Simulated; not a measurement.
Crystal: Ta2O5.

```xyz
7
Lattice="3.6770 0.0000 0.0000 0.0000 3.8970 0.0000 0.0000 0.0000 6.2170" Properties=species:S:1:pos:R:3 pbc="T T T"
Ta    0.0000    0.0000    0.0000
Ta    1.8385    0.0000    3.1085
O     0.0000    1.9485    0.0000
O     1.8385    0.0000    0.0000
O     1.8385    1.9485    3.1085
O     0.0000    0.0000    4.2338
O     0.0000    0.0000    1.9832
```

```yaml
Program: an electronic-structure code
Task: relaxation of cell and atoms
Functional: revPBE
Potentials_or_basis: built-in PAW
Cutoff: "420 eV (not typed: the program's choice for these potentials)"
k_mesh: 7 × 7 × 5
Occupations: fermi-dirac, width 0.05 eV
Spin: no spin polarisation
```

At the start: volume 12.73 Å³/atom.

Problem. How do energy, volume and symmetry change on relaxing?

Solution. It ends after 9 steps and the volume is 13.56 Å³/atom (+6.5 %); space group Pmmm (No. 47, to 0.05 Å).

The path:
| step | energy change (eV) | largest force (eV/Å) | volume (Å³) |
| --- | --- | --- | --- |
| 1 | 0.0000 | 0.8644 | 89.09 |
| 2 | -0.2679 | 0.6911 | 94.86 |
| 3 | -0.2869 | 0.0881 | 94.54 |
| 4 | -0.2901 | 0.0039 | 94.45 |
| 5 | -0.2900 | 0.0014 | 94.51 |
| 6 | -0.3250 | 0.0023 | 94.51 |
| 7 | -0.3249 | 0.0017 | 94.88 |
| 8 | -0.3248 | 0.0000 | 94.91 |
| 9 | -0.3263 | 0.0001 | 94.91 |

Final structure:
```
Ta O
1.0
     3.70297    0.00000    0.00000
     0.00000    3.89693    0.00000
     0.00000    0.00000    6.57708
Ta O
2 5
Direct
  0.00000 0.00000 0.00000
  0.50000 0.00000 0.50000
  0.00000 0.50000 0.00000
  0.50000 0.00000 0.00000
  0.50000 0.50000 0.50000
  0.00000 0.00000 0.67982
  0.00000 0.00000 0.32018
```

Caveat: the plane-wave basis is chosen anew once the cell has moved, so the energies of steps on either side of that aren't comparable; the pressure holds a Pulay correction of +0.6 GPa for the finite cutoff; the PAW data sets come from PBE, with cores solved anew for the run's functional, which leaves a small shift of forces and pressure.

Time and hardware: the revPBE cell relaxation behind this (7 atoms in its input) took 25 s (wall time) on 4 threads of Arm Neoverse V1, with a peak memory of 0.48 GiB. The command was `dft run input.yaml --threads 4 --pin off --max-ram 11264MiB --backend cpu --events-out ev --progress --plain --runs-dir out`. The host was shared, so the time is rough. The program was a development build.
